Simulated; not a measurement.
CdSe: the effect of functional

The system is CdSe.

```xyz
2
Lattice="0.0000 2.9303 2.9303 2.9303 0.0000 2.9303 2.9303 2.9303 0.0000" Properties=species:S:1:pos:R:3 pbc="T T T"
Cd    0.0000    0.0000    0.0000
Se    2.9303    2.9303    2.9303
```

Measurements of this composition are mostly on another form, of space group No. 186.

The cell isn't the ideal one: volume scaled by 1.06.

Alike in all runs:

```yaml
Program: an electronic-structure code
Task: single point
Potentials_or_basis: all-electron LAPW, scalar-relativistic
Cutoff: 207 eV (chosen from the basis error)
Basis_error_allowed: 0.001 eV/atom
k_mesh: 8 × 8 × 8
Occupations: fermi-dirac, width 0.05 eV
Spin: no spin polarisation
```

| functional | pressure (GPa) |
| --- | --- |
| LDA | -8.4 |
| PBEsol | ? |
| r2SCAN | -5.1 |

Question: What does the run with functional PBEsol give?

Answer: Pressure -6.4 GPa.

Wall times with 2 atoms in the input: LDA single point, 7.3 s; PBEsol single point, 7.4 s; r2SCAN single point, 11 s. They ran on one thread of Arm Neoverse V1. This isn't a like-for-like benchmark. The hosts were shared, so the times are rough. The program was a development build.
